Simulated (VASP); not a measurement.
# AlP (F-43m) in VASP: further runs, part 2 of 2

VASP 6.6.1. The steps go on from the part before.

### 3 Band structure, HSE06

POSCAR reads:

```
AlP                                     
1.0
    0.0000000000      2.7357031041      2.7357031041
    2.7357031041      0.0000000000      2.7357031041
    2.7357031041      2.7357031041      0.0000000000
  Al              P             
     1     1
Direct
     0.0000000000000000    0.0000000000000000    0.0000000000000000
     0.2500000000000000    0.2500000000000000    0.2500000000000000
```

INCAR.step1 reads:

```
SYSTEM = AlP
PREC = Accurate
ENCUT = 520
EDIFF = 1E-5
ISMEAR = 0
SIGMA = 0.03
LREAL = .False.
LASPH = .True.
NELM = 80
ALGO = Normal
ISIF = 2
LWAVE = .True.
LCHARG = .False.
KPAR = 4
GGA = PE
```

INCAR.step2 reads:

```
SYSTEM = AlP
PREC = Accurate
ENCUT = 520
EDIFF = 1E-7
ISMEAR = 0
SIGMA = 0.03
LREAL = .False.
LASPH = .True.
NELM = 80
ALGO = Normal
ISIF = 2
LWAVE = .False.
LCHARG = .False.
GGA = PE
LHFCALC = .True.
HFSCREEN = 0.2
PRECFOCK = Fast
KPAR = 4
ISTART = 1
```

KPOINTS reads:

```
Automatic mesh
0
Gamma
  6 6 6
  0 0 0
```

KPOINTS_OPT reads:

```
explicit points
6
Reciprocal
 0.0000000000  0.0000000000  0.0000000000 1
 0.3750000000  0.3750000000  0.7500000000 1
 0.5000000000  0.5000000000  0.5000000000 1
 0.6250000000  0.2500000000  0.6250000000 1
 0.5000000000  0.2500000000  0.7500000000 1
 0.5000000000  0.0000000000  0.5000000000 1
```

Potentials or basis: VASP PAW PBE potentials, release 64 (Al, P).

Started as:

```
$ cat potpaw_PBE.64/Al/POTCAR potpaw_PBE.64/P/POTCAR > POTCAR
$ cp INCAR.step1 INCAR
$ mpirun -np 4 vasp_std > vasp.out
$ cp INCAR.step2 INCAR
$ mpirun -np 4 vasp_std > vasp.out
```

Run time: 3.9 min. Hardware: 4 MPI ranks of Intel Xeon Platinum 8375C at 2.90GHz (Ice Lake), shared host; peak memory 0.27 GiB.

The run converged. Its results:

| Property | Result |
| --- | --- |
| Free energy | -12.0296 eV |
| Pressure | 0.0 GPa |
| Band gap on the k mesh | 2.30 eV, indirect (least direct gap 4.19 eV) |
| Band gap along the path | 2.30 eV, indirect (least direct gap 4.19 eV) |

Levels at points of the mesh, in eV from the valence-band top:
| k point | band 2 | band 3 | band 4 | band 5 | band 6 | band 7 |
| --- | --- | --- | --- | --- | --- | --- |
| (0.00, 0.00, 0.00) | 0.00 | 0.00 | 0.00 | 4.19 | 5.50 | 5.50 |
| (0.50, 0.00, 0.00) | -6.08 | -0.84 | -0.84 | 3.64 | 5.77 | 5.77 |
| (0.50, 0.50, 0.00) | -5.85 | -2.31 | -2.31 | 2.30 | 3.25 | 12.44 |

Caveat: the PAW data sets were made with another functional, which shifts forces and pressure a little.

### 4 Band structure, PBE0

POSCAR is that of step 3.

INCAR.step1 is that of step 3.

Changes to INCAR.step2 since step 3:

```diff
@@ -15,4 +15,5 @@
 LHFCALC = .True.
-HFSCREEN = 0.2
+AEXX = 0.25
 PRECFOCK = Fast
+HFRCUT = -1
 KPAR = 4
```

KPOINTS is that of step 3.

KPOINTS_OPT is that of step 3.

Potentials or basis: VASP PAW PBE potentials, release 64 (Al, P).

Started as:

```
$ cat potpaw_PBE.64/Al/POTCAR potpaw_PBE.64/P/POTCAR > POTCAR
$ cp INCAR.step1 INCAR
$ mpirun -np 4 vasp_std > vasp.out
$ cp INCAR.step2 INCAR
$ mpirun -np 4 vasp_std > vasp.out
```

OUTCAR:

```text
SYSTEM = AlP
   PREC = Accurate
   ENCUT = 520
   EDIFF = 1E-7
   ISMEAR = 0
   LREAL = .False.
   LASPH = .True.
   NELM = 80
   ISIF = 2
   GGA = PE
   LHFCALC = .True.
   AEXX = 0.25
   PRECFOCK = Fast
   ISTART = 1

 ion  position               nearest neighbor table
   1  0.000  0.000  0.000-   2 2.37   2 2.37   2 2.37   2 2.37
   2  0.250  0.250  0.250-   1 2.37   1 2.37   1 2.37   1 2.37

  LATTYP: Found a face centered cubic cell.
 ALAT       =     5.4714062082

  Lattice vectors:
[... 362 lines left out ...]

------------------------ aborting loop because EDIFF is reached ----------------------------------------

  FORCE on cell =-STRESS in cart. coord.  units (eV):
  Direction    XX          YY          ZZ          XY          YZ          ZX
  --------------------------------------------------------------------------------------
  -------------------------------------------------------------------------------------
  Total       -0.0322585     -0.0322585     -0.0322585      0.0000000      0.0000000     -0.0000000
  in kB       -1.2621702     -1.2621702     -1.2621702      0.0000000      0.0000000     -0.0000000
  external PRESSURE =      -1.2621702 kB  Pullay stress =       0.0000000 kB

 VOLUME and BASIS-vectors are now :
 -----------------------------------------------------------------------------
  energy-cutoff  :      520.00
  volume of cell :       40.95
      direct lattice vectors                 reciprocal lattice vectors
     0.000000000  2.735703104  2.735703104    -0.182768371  0.182768371  0.182768371
     2.735703104  0.000000000  2.735703104     0.182768371 -0.182768371  0.182768371
     2.735703104  2.735703104  0.000000000     0.182768371  0.182768371 -0.182768371

 POSITION                                       TOTAL-FORCE (eV/Angst)
 -----------------------------------------------------------------------------------
      0.00000      0.00000      0.00000        -0.000000     -0.000000     -0.000000
      1.36785      1.36785      1.36785         0.000000      0.000000      0.000000
 -----------------------------------------------------------------------------------
    total drift:                               -0.000000     -0.000000     -0.000000

  FREE ENERGIE OF THE ION-ELECTRON SYSTEM (eV)
  ---------------------------------------------------
  free  energy   TOTEN  =       -12.8944720165 eV

  energy  without entropy=      -12.8944720165  energy(sigma->0) =      -12.89447202
```

OUTCAR.step1:

```text
SYSTEM = AlP
   PREC = Accurate
   ENCUT = 520
   EDIFF = 1E-5
   ISMEAR = 0
   LREAL = .False.
   LASPH = .True.
[... 388 lines left out ...]
      0.00000      0.00000      0.00000        -0.000000     -0.000000      0.000000
      1.36785      1.36785      1.36785         0.000000      0.000000     -0.000000
 -----------------------------------------------------------------------------------
    total drift:                               -0.000000     -0.000000     -0.000000

  FREE ENERGIE OF THE ION-ELECTRON SYSTEM (eV)
  ---------------------------------------------------
  free  energy   TOTEN  =       -10.3653370229 eV

  energy  without entropy=      -10.3653370229  energy(sigma->0) =      -10.36533702
```

It took 3.9 min on 4 MPI ranks of Intel Xeon Platinum 8375C at 2.90GHz (Ice Lake), shared host; peak memory 0.19 GiB.

Results:

* Free energy: -12.8945 eV
* Pressure: -0.1 GPa
* Band gap on the k mesh: 2.96 eV, indirect (least direct gap 4.85 eV)
* Band gap along the path: 2.96 eV, indirect (least direct gap 4.85 eV)

Caveat: the PAW data sets were made with another functional, which shifts forces and pressure a little.

### 5 Band structure, PBE-EpsX

POSCAR is that of step 4.

INCAR.step1 reads:

```
SYSTEM = AlP
PREC = Accurate
ENCUT = 520
EDIFF = 1E-8
ISMEAR = 0
SIGMA = 0.03
LREAL = .False.
LASPH = .True.
NELM = 80
ALGO = Normal
ISIF = 2
LWAVE = .False.
LCHARG = .False.
KPAR = 4
GGA = PE
LEPSILON = .True.
```

KPOINTS.step1 reads:

```
Automatic mesh
0
G
  8 8 8
  0 0 0
```

INCAR.step2 reads:

```
SYSTEM = AlP
PREC = Accurate
ENCUT = 520
EDIFF = 1E-5
ISMEAR = 0
SIGMA = 0.03
LREAL = .False.
LASPH = .True.
NELM = 80
ALGO = Normal
ISIF = 2
LWAVE = .True.
LCHARG = .False.
KPAR = 4
GGA = PE
```

KPOINTS.step2 reads:

```
Automatic mesh
0
Gamma
  6 6 6
  0 0 0
```

INCAR.step3 reads:

```
SYSTEM = AlP
PREC = Accurate
ENCUT = 520
EDIFF = 1E-7
ISMEAR = 0
SIGMA = 0.03
LREAL = .False.
LASPH = .True.
NELM = 80
ALGO = Normal
ISIF = 2
LWAVE = .False.
LCHARG = .False.
GGA = PE
LHFCALC = .True.
AEXX = 0.1202
PRECFOCK = Fast
HFRCUT = -1
KPAR = 4
ISTART = 1
```

KPOINTS.step3 reads:

```
Automatic mesh
0
Gamma
  6 6 6
  0 0 0
```

KPOINTS_OPT is that of step 4.

Started as:

```
$ cat potpaw_PBE.64/Al/POTCAR potpaw_PBE.64/P/POTCAR > POTCAR
$ cp INCAR.step1 INCAR
$ cp KPOINTS.step1 KPOINTS
$ mpirun -np 4 vasp_std > vasp.out
$ cp INCAR.step2 INCAR
$ cp KPOINTS.step2 KPOINTS
$ mpirun -np 4 vasp_std > vasp.out
$ cp INCAR.step3 INCAR
$ cp KPOINTS.step3 KPOINTS
$ mpirun -np 4 vasp_std > vasp.out
```

Wall time 5.5 min (4 MPI ranks of Intel Xeon Platinum 8375C at 2.90GHz (Ice Lake), shared host); peak memory 0.23 GiB.

It converged, with:

```yaml
Free_energy: -11.5659 eV
Pressure: 0.8 GPa
Band_gap_on_the_k_mesh: 2.24 eV, indirect (least direct gap 4.01 eV)
Band_gap_along_the_path: 2.24 eV, indirect (least direct gap 4.01 eV)
```

Levels at points of the mesh, in eV from the valence-band top:
```
           k point  band 1  band 2  band 3  band 4  band 5  band 6  band 7  band 8
(0.00, 0.00, 0.00)  -12.12    0.00    0.00    0.00    4.01    5.33    5.33    5.33
(0.50, 0.00, 0.00)  -10.37   -5.82   -0.81   -0.81    3.52    5.60    5.60    9.09
(0.50, 0.50, 0.00)   -9.67   -5.59   -2.21   -2.21    2.24    3.16   12.05   12.05
```

Caveat: the PAW data sets were made with another functional, which shifts forces and pressure a little.

### 6 Summary

| level | screening parameter | exchange at q = 0 | share of exact exchange | gap on the mesh (eV) | pressure (GPa) |
| --- | --- | --- | --- | --- | --- |
| PBE | - | - | - | 1.59 | 1.6 |
| HSE06 | 0.2 1/A | - | - | 2.30 | 0.0 |
| PBE0 | - | truncated | - | 2.96 | -0.1 |
| PBE-EpsX | - | truncated | 0.1202 | 2.24 | 0.8 |

Alike in all rows: task band structure; potentials or basis VASP PAW PBE potentials, release 64 (Al, P); no spin polarisation; cell as given; k mesh 6 × 6 × 6; cutoff (eV) 520; smearing gaussian 0.03 eV.

On the cell as given the gap runs from 1.59 eV (PBE) to 2.96 eV (PBE0). The pressure there spans -0.1 GPa (PBE0) to 1.6 GPa (PBE); a positive pressure means that this level wants a larger cell, a negative one a smaller.

Caveats: the PAW data sets were made with another functional, which shifts forces and pressure a little (some runs).

Absolute energies hang on the potentials; compare differences alone.

### 7 Against experiment

Step 2. Against the measured gap of AlP, 2.505 eV (indirect; 4.2 K; a printed reference work, data compilation), the calculated 1.59 eV is off by -0.92 eV. The value is that of PBE, without temperature or zero-point motion. Semilocal functionals fall short of measured gaps as a rule.

Step 3. Against the measured gap of AlP, 2.505 eV (indirect; 4.2 K; a printed reference work, data compilation), the calculated 2.30 eV is off by -0.21 eV. The value is that of HSE06, without temperature or zero-point motion.

Step 4. Measured gap of AlP: 2.505 eV (indirect; 4.2 K; a printed reference work, data compilation). This calculation gives 2.96 eV (+0.46 eV). The value is that of PBE0, without temperature or zero-point motion.

Step 5. Measured gap of AlP: 2.505 eV (indirect; 4.2 K; a printed reference work, data compilation). This calculation gives 2.24 eV (-0.27 eV). The value is that of PBE-EpsX, without temperature or zero-point motion.
